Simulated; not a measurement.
# NbRu: pressure against volume

One table from this session's results is given with a row withheld; the runs are named, their logs left out.

Computed with an electronic-structure code (DFT PBEsol, scalar-relativistic, unless a step's input says otherwise).

## The starting structure

The structure is tetragonal, space group P4/mmm (No. 123). The conventional cell has a = 3.000 Å, b = 3.000 Å, c = 3.380 Å, α = 90.00°, β = 90.00°, γ = 90.00°. Around Nb (site symmetry 4/mmm) lie 8 Ru at 2.71 Å and 4 Nb at 3.00 Å. Ru (site symmetry 4/mmm) is surrounded by 8 Nb at 2.71 Å and 4 Ru at 3.00 Å.

As a file:

```
Nb Ru
1.0
     3.00000    0.00000    0.00000
     0.00000    3.00000    0.00000
     0.00000    0.00000    3.38000
Nb Ru
1 1
Cartesian
  0.0000 0.0000 0.0000
  1.5000 1.5000 1.6900
```

The cell is a deposited one (Crystallography Open Database entry 1538200); the temperature and pressure of the measurement aren't taken into account, and nothing was relaxed.

Atoms are numbered in the order of the input: Nb1, Ru2.

The first run:

Input file input.yaml:

```yaml
crystal:
  lattice:
    - [2.9387583262, 0.0, 0.0]
    - [0.0, 2.9387583262, 0.0]
    - [0.0, 0.0, 3.3110010475]
  atoms:
    - { symbol: Nb, position: [0.0, 0.0, 0.0] }
    - { symbol: Ru, position: [0.5, 0.5, 0.5] }
kpoints:
  mp_grid: { grid: [11, 11, 10] }
  band_path:
    path:
      - [0.0, 0.0, 0.0]
      - [0.0, 0.5, 0.0]
      - [0.5, 0.5, 0.0]
      - [0.0, 0.0, 0.0]
      - [0.0, 0.0, 0.5]
      - [0.0, 0.5, 0.5]
      - [0.5, 0.5, 0.5]
      - [0.0, 0.0, 0.5]
      - [0.0, 0.5, 0.0]
    npoints: 5
scf:
  occupations: { method: fermi_dirac, width: 0.05 }
hamiltonian:
  xc: pbesol
  pseudopotentials: { kind: all_electron, lapw: { basis_error: 0.0005 } }
output:
  forces: true
  stress: true
  eigenvalues: true
```

Launch:

```
> dft run input.yaml --threads 1 --pin off --max-ram 3072MiB --backend cpu --events-out ev --progress --plain --runs-dir out
```

Steps of the session up to this table: Volume × 0.94, LAPW; Volume × 0.94, PAW; Volume × 0.94, crystal datasets; Volume × 0.98, LAPW; Volume × 0.98, PAW; Volume × 0.98, crystal datasets; Volume × 1.01, LAPW; Volume × 1.01, PAW; Volume × 1.01, crystal datasets; Volume × 1.04, LAPW; Volume × 1.04, PAW; Volume × 1.04, crystal datasets.

One of the session's tables, all rows but one given; the rest of the session is left out.

It belongs to the step «Fits». 

```
          method  volume (Å³/atom)  pressure (GPa)
            LAPW            14.297           23.80
            LAPW            14.906           10.35
            LAPW            15.210            4.59
            LAPW            15.362            1.93
            LAPW            15.818           -5.28
             PAW            14.297           23.80
             PAW            14.906           10.36
             PAW            15.210               ?
             PAW            15.362            1.95
             PAW            15.818           -5.26
crystal datasets            14.297           23.80
crystal datasets            14.906           10.35
crystal datasets            15.210            4.59
crystal datasets            15.362            1.93
crystal datasets            15.818           -5.27
```

Q: Estimate the row for PAW, 15.210 from the others.

**Answer.** pressure (GPa): 4.61. In the column «pressure (GPa)» it lies between crystal datasets, 15.210 (4.59) and LAPW, 14.906 (10.35).

Limits of these values: Shape and positions are held, so a fully relaxed modulus can be lower. Warnings in the runs' records: gradients without spin orbit, crystal datasets made.

Run times: 15 timed runs behind this (inputs of 2 atoms) took 2.7 to 34 s of wall time each (median 12 s), on one thread of Intel Xeon 6975P-C (Granite Rapids). The hosts were shared with other jobs. The program was a development build.
